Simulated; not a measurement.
**CsLuS2: the cell at several levels of theory**

One table from this session's results is given with a row withheld; the runs are named, their logs left out.

Program: an electronic-structure code. PAW datasets, plane waves, zero pressure. Calculated at 0 K for a non-magnetic cell.

## Starting point

The symmetry is R-3m (No. 166, trigonal); a = 3.988 Å, c = 24.135 Å in the conventional setting, 27.70 Å³ an atom. Around Cs lie 6 S at 3.47 Å; around Lu lie 6 S at 2.71 Å; around S lie 3 Lu at 2.71 Å and 3 Cs at 3.47 Å.

Structure file:

```xyz
4
Lattice="1.9940 1.1512 8.0451 -1.9940 1.1512 8.0451 0.0000 -2.3025 8.0451" Properties=species:S:1:pos:R:3 pbc="T T T"
Cs    0.0000    0.0000    0.0000
Lu    0.0000    0.0000   12.0677
S     0.0000    0.0000   18.6828
S     0.0000    0.0000    5.4526
```

The first run:

input.yaml

```yaml
crystal:
  lattice:
    - [1.9940152158, 1.1512452216, 8.0451293229]
    - [-1.9940152158, 1.1512452216, 8.0451293229]
    - [0.0, -2.3024904432, 8.0451293229]
  atoms:
    - { symbol: Cs, position: [0.0, 0.0, 0.0] }
    - { symbol: Lu, position: [0.5, 0.5, 0.5] }
    - { symbol: S, position: [0.77408323, 0.77408323, 0.77408323] }
    - { symbol: S, position: [0.22591677, 0.22591677, 0.22591677] }
kpoints:
  mp_grid: { grid: [6, 6, 6] }
hamiltonian:
  xc: pbe
scf:
  occupations: { method: fermi_dirac, width: 0.02 }
relax:
  f_tol: 0.005
  cell: {}
```

Started as:

```bash
$ dft run input.yaml --threads 2 --pin off --max-ram 2211MiB --backend cpu --events-out ev --progress --plain --runs-dir out
```

Steps of the session up to this table: Relaxation with PBE; r2SCAN: cell and atoms; PBEsol: cell and atoms; Relaxation with LDA; Relaxation with HSE06.

One table of the session follows, with a row left open; its other results are not shown here.

| level | a (Å) | c (Å) | volume (Å³/atom) |
| --- | --- | --- | --- |
| PBE | ? | ? | ? |
| r2SCAN | 3.999 | 24.101 | 27.811 |
| PBEsol | 3.952 | 23.717 | 26.732 |
| LDA | 3.899 | 23.482 | 25.758 |
| HSE06 | 4.022 | 24.009 | 28.035 |

**Question.** Estimate the row for PBE.

As computed: a (Å): 4.029; c (Å): 24.096; volume (Å³/atom): 28.223. In the column «a (Å)» it is the highest.

The first relaxation changed the volume by +1.9 % from the start. The volume runs from LDA (least) to PBE (most), a spread of 9.6 %, or 3.1 % in length if all axes shared it alike. The meshes differ: PBE 6×6×6, r2SCAN 6×6×6, PBEsol 6×6×6, LDA 6×6×6, HSE06 4×4×4.

Wall times with 4 atoms in the input: PBE relaxation, 26 s; LDA relaxation, 31 s; PBEsol relaxation, 39 s; r2SCAN relaxation, 64 s; HSE06 relaxation, 6.6 min. They ran on 2 threads of Arm Neoverse N1. The times give a sense of scale, and aren't a controlled comparison. The hosts were shared, and the program was a development build.
